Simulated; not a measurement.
The calculation used an electronic-structure code, DFT PBE, scalar-relativistic, plane waves, PAW. All cells share a 420 eV cutoff and Γ-centred k meshes spaced at most about 0.3 Å⁻¹ (about 0.25 or finer for metals, 2π included). No spin polarisation.

Temperature and zero-point effects are left out.

Two relaxed structures of LiPt₂:

A.

```xyz
3
Lattice="2.6903 0.0000 0.0000 -1.3452 2.3299 0.0000 0.0000 0.0000 7.2827" Properties=species:S:1:pos:R:3 pbc="T T T"
Li    0.0000    0.0000    3.6414
Pt    1.3452    0.7766    1.5022
Pt    1.3452    0.7766    5.7806
```

B.

```xyz
3
Lattice="2.7148 0.0000 0.0000 -1.3574 2.3511 0.0000 0.0000 0.0000 6.8946" Properties=species:S:1:pos:R:3 pbc="T T T"
Li    0.0000    0.0000    0.0000
Pt    1.3574    0.7837    4.7400
Pt    0.0000    1.5674    2.1546
```

Question: Which would you expect to be lower, and how large is the difference?

Answer: B is lower, by 47 meV/atom. A has space group P-6m2 (No. 187), 15.2 Å³/atom and no gap on its mesh; B has space group P-3m1 (No. 164), 14.7 Å³/atom and no gap. Counting all near atoms (those within 1.25 times the shortest distance at each site; a plus sign parts nearer from farther groups), A has Li 12, Pt 9+1 and B has Li 12, Pt 9+3. The denser one is the lower, and pressure would at first widen the difference. Both come from invented guesses. The lowest form computed isn't among them: it has the cubic Laves (C15) type, space group Fd-3m (No. 227), 17.2 Å³/atom, is reached from a cell as deposited in COD and lies 60 meV/atom below the best shown.

These runs have no spin–orbit coupling, which can matter for Pt. Cells relaxed within their symmetry can be saddle points. Some types were kept out of the candidates beforehand, so the set may lack a known form.
